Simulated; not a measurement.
## CaGe₂, space group R-3m: a single point, step by step

Program: an electronic-structure code, Python API.

`cage2.cif`
```cif
data_CaGe2
_cell_length_a 5.727589
_cell_length_b 5.727589
_cell_length_c 5.727589
_cell_angle_alpha 40.61240
_cell_angle_beta 40.61240
_cell_angle_gamma 40.61240
_symmetry_space_group_name_H-M 'P 1'
_symmetry_Int_Tables_number 1
loop_
_symmetry_equiv_pos_as_xyz
'x, y, z'
loop_
_atom_site_label
_atom_site_type_symbol
_atom_site_fract_x
_atom_site_fract_y
_atom_site_fract_z
Ca1 Ca    0.000000    0.000000    0.000000
Ge2 Ge    0.798524    0.798524    0.798524
Ge3 Ge    0.201476    0.201476    0.201476
```

At the Python prompt:
```pycon
>>> from pathlib import Path
>>> import dft
>>> from ase.io import read
>>> import numpy as np
>>> from pymatgen.core import Structure
>>> from pymatgen.symmetry.analyzer import SpacegroupAnalyzer
>>> atoms = read("cage2.cif")
>>> structure = dft.Crystal.from_ase(atoms)
>>> structure.resolved().tree()["lattice"]
((5.727589, 0.0, 0.0), (4.347987206165499, 3.728308330589376, 0.0), (4.347987206165499, 1.6089042046174147, 3.3632886091304357))
>>> calculation = (
...     structure.calculation()
...     .functional("LDA")
...     .pseudopotentials("paw")
...     .kpoints(density=3.4)
...     .occupations("cold")
...     .scf(tolerance=1e-08)
...     .compute(band_table=True, populations=True)
... )
>>> planned = calculation.session().plan(threads=1)
DeckWarning: basis.ecutwfc = 420 eV, auto-derived from the records' recommended cutoffs: set by Ca (normal level)
>>> facts = planned.describe()
>>> print("plan:", facts["n_bands"], "bands,", len(facts["kpoints_frac"]), "k-points, plane waves", facts["n_pw_range"], "grid", facts["fft_dense"])
plan: 23 bands, 44 k-points, plane waves [1392, 1433] grid [27, 27, 40]
>>> res = planned.execute()

>>> rep = res.report
>>> rep["mixing_algorithm"], rep["preconditioner"], rep["eigensolver"]
('MSR1', 'Resta', 'band_cg')
>>> res.lattice.cell_ang
array([[5.727589  , 0.        , 0.        ],
       [4.34798721, 3.72830833, 0.        ],
       [4.34798721, 1.6089042 , 3.36328861]])
>>> rep["n_iterations"], rep["closed_by"]
(7, 'deck_thresholds')
>>> for key in ("converged", "n_iterations", "n_electrons", "n_kpoints", "n_pw", "n_symmetry_ops", "free_energy_ev", "fermi_energy_ev"):
...     print(f"{key:18s} {rep[key]}")
...
converged          True
n_iterations       7
n_electrons        38.0
n_kpoints          44
n_pw               1433
n_symmetry_ops     12
free_energy_ev     -10205.66520903123
fermi_energy_ev    8.390131665119599
>>> eps, occ = np.array(rep["eigenvalues_ev"]), np.array(rep["occupations"])
>>> wk = np.tile(rep["kweights"], len(eps) // len(rep["kweights"]))
>>> print(f"sum of w f eps = {wk @ (eps * occ).sum(axis=1):.4f} eV, reported band energy {rep['components']['e_band']:.4f} eV")
sum of w f eps = -432.8332 eV, reported band energy -432.8332 eV
>>> final = Structure(res.lattice.cell_ang, [s.symbol for s in res.lattice.sites], [s.position_frac for s in res.lattice.sites])
>>> distances = np.array([n.nn_distance for shell in final.get_all_neighbors(6.0) for n in shell])
>>> values, counts = np.unique(distances.round(2), return_counts=True)
>>> print("distance (A)  neighbours per atom")
distance (A)  neighbours per atom
>>> for value, count in list(zip(values, counts))[:14]:
...     print(f"{value:10.2f} {count / len(final):10.2f}")
...
      2.54       2.00
      3.09       4.00
      3.17       1.33
      3.98       6.00
      4.72       2.00
      4.74       2.00
      5.04       4.00
      5.09       8.00
      5.73       6.00
>>> files = Path(res.write_results("tables"))
>>> print((files / "populations.tsv").read_text())
# site	symbol	l	j	q
# orbitals = lowdin
# n_electrons = 38.000000
# spilling = 0.008833
0	Ca	0_3S	-	1.984589
0	Ca	0_4S	-	0.461549
0	Ca	1_3P	-	5.984680
1	Ge	0_4S	-	1.523805
1	Ge	1_4P	-	3.095468
1	Ge	2_3D	-	9.997492
2	Ge	0_4S	-	1.523805
2	Ge	1_4P	-	3.095468
2	Ge	2_3D	-	9.997492
>>> analyser = SpacegroupAnalyzer(final, symprec=0.01)
>>> standard = analyser.get_conventional_standard_structure()
>>> print(analyser.get_crystal_system(), analyser.get_space_group_symbol(), len(standard), "atoms in the conventional cell")
trigonal R-3m 9 atoms in the conventional cell
>>> print("a b c (A):", [round(x, 4) for x in standard.lattice.abc], " angles:", [round(x, 2) for x in standard.lattice.angles])
a b c (A): [3.9754, 3.9754, 15.7428]  angles: [90.0, 90.0, 120.0]
>>> print(f"mass density {float(final.density):.3f} g/cm^3")
mass density 4.286 g/cm^3
```

What to keep in mind:
- Total energies depend on the potentials; only differences at equal settings carry meaning.
- The computed bands are complete only to about 2.2 eV above the Fermi level.
- For a metal this k-point mesh is coarse: on a finer one energies can move by several to tens of meV an atom and pressures by half a GPa or more, differences at one mesh by less.
- An absolute Fermi energy rests on an arbitrary zero of the periodic potential and has no direct meaning.
- This cell is a computed structure, which may not be the phase found in nature.
- Gaps and levels are Kohn-Sham values on a finite set of k-points, without spin-orbit coupling.
- Warnings are shown shortened and without file and line.
- Finished in 4.8 s on 1 thread of Arm Neoverse V1 (shared host), peak memory 0.47 GiB.

(Lines on the test bed's own set-up are left out of the output.)
